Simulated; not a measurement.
Runs of the program on Te2Mo. The cell holds a slab with vacuum, 9 atoms: a = 3.562 Å, b = 3.562 Å, c = 31.563 Å, α = 90.00°, β = 90.00°, γ = 120.00°.

```tsv
level	k mesh	gap on the mesh (eV)	relaxed volume (Å³/atom)
LDA	7 × 7 × 1	(a)	35.01
revPBE	7 × 7 × 1	1.34	41.63
PBEsol+D3(BJ)	9 × 9 × 1	0.56	23.57
RPBE+D3(BJ)	9 × 9 × 1	(b)	18.75
```

Alike in all rows: task relaxation of cell and atoms; potentials or basis built-in PAW; no spin polarisation; cell relaxed; cutoff (eV) 420; smearing fermi-dirac 0.05 eV.

Question: Fill in the values left out.

Answer: (a) 0.91; (b) none.

Caveats: the plane-wave basis is chosen anew once the cell has moved, so the energies of steps on either side of that aren't comparable; the PAW data sets come from PBE, with cores solved anew for the run's functional, which leaves a small shift of forces and pressure; odd divisions of the mesh miss points on the zone boundary, where band edges often lie, so the gap on the mesh can be too wide (some runs); spin-orbit coupling is left out, which moves the levels of the heavy elements (some runs); without dispersion, layers of such crystals drift apart on relaxing, which shifts levels and gaps (some runs); volumes and pressures include the vacuum (some runs); the volume moved by over 15 % (some runs).

A k mesh can miss the band edges, and the runs leave out spin-orbit coupling on Mo, Te.

Runs at the PBE level aren't shown here.

Wall times with 9 atoms in the input: LDA cell relaxation, 55 s; revPBE cell relaxation, 3.4 min; RPBE+D3(BJ) cell relaxation, 5.9 min; PBEsol+D3(BJ) cell relaxation, 6.4 min. They ran on 4 threads of Arm Neoverse V1 or Arm Neoverse V2. The times give a sense of scale, and aren't a controlled comparison. The hosts were shared, and the program was a development build.
